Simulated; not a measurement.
KFe2Se2:

```
Se Fe K
1.0
    -1.89178    1.89178    7.45324
     1.89178   -1.89178    7.45324
     1.89178    1.89178   -7.45324
Se Fe K
2 2 1
Direct
  0.35882 0.35882 0.00000
  0.64118 0.64118 0.00000
  0.25000 0.75000 0.50000
  0.75000 0.25000 0.50000
  0.00000 0.00000 0.00000
```

The cell is a database's computed one.

```yaml
Program: an electronic-structure code
Task: single point
Functional: PBE
Potentials_or_basis: built-in PAW
Cutoff: "420 eV (not typed: the program's choice for these potentials)"
k_mesh: 10 × 10 × 10
Occupations: fermi-dirac, width 0.05 eV
Spin: collinear spin, ferromagnetic start
Starting_moments: "[0.0, 0.0, 3.0, 3.0, 0.0] μB"
```

On this cell: pressure -0.4 GPa; largest force 0.016 eV/Å; net moment 6.03 μB per cell; site moments Se +0.06; Fe +2.82; K +0.02 μB; band gap on the k mesh none (metal or under the smearing width).

The same run follows on a disturbed copy (atoms moved at random, drawn with an rms of 0.05 Å):

```xyz
5
Lattice="-1.8918 1.8918 7.4532 1.8918 -1.8918 7.4532 1.8918 1.8918 -7.4532" Properties=species:S:1:pos:R:3 pbc="T T T"
Se   -0.0030   -0.0205    5.3353
Se    0.0083    0.0197    9.5740
Fe    1.9014    0.0071    3.7290
Fe    0.0024    1.9123    3.7374
K    -0.0048   -0.0584    0.0350
```

Problem. What does the disturbed cell give?

Solution. The energy (extrapolated to zero smearing) moves by +1.9 meV/atom; pressure -0.1 GPa; largest force 0.256 eV/Å; net moment 5.98 μB per cell; site moments Se +0.05, +0.06; Fe +2.80, +2.79; K +0.02 μB; band gap on the k mesh none (metal or under the smearing width).

Forces in eV/Å, atoms in the order of the input:
```
Se   0.050  0.154  0.198
Se  -0.033 -0.107 -0.100
Fe  -0.055  0.057  0.003
Fe   0.029 -0.170 -0.060
K    0.009  0.067 -0.041
```

Stress tensor (GPa, compression positive):
```
-0.35  0.00  0.16
 0.00 -0.25  0.47
 0.16  0.47  0.30
```

Caveats: only a ferromagnetic start was run, and an antiferromagnetic order may lie lower in energy.

Of two timed runs behind this (PBE single point; inputs of 5 atoms), the shorter took 28 s of wall time and the longer 5.9 min, on 2 threads of Intel Xeon Platinum 8581C (Emerald Rapids). Launch command: `dft run input.yaml --threads 2 --pin off --max-ram 5120MiB --backend cpu --events-out ev --progress --plain --runs-dir out`. The hosts were shared with other jobs. The program was a development build.
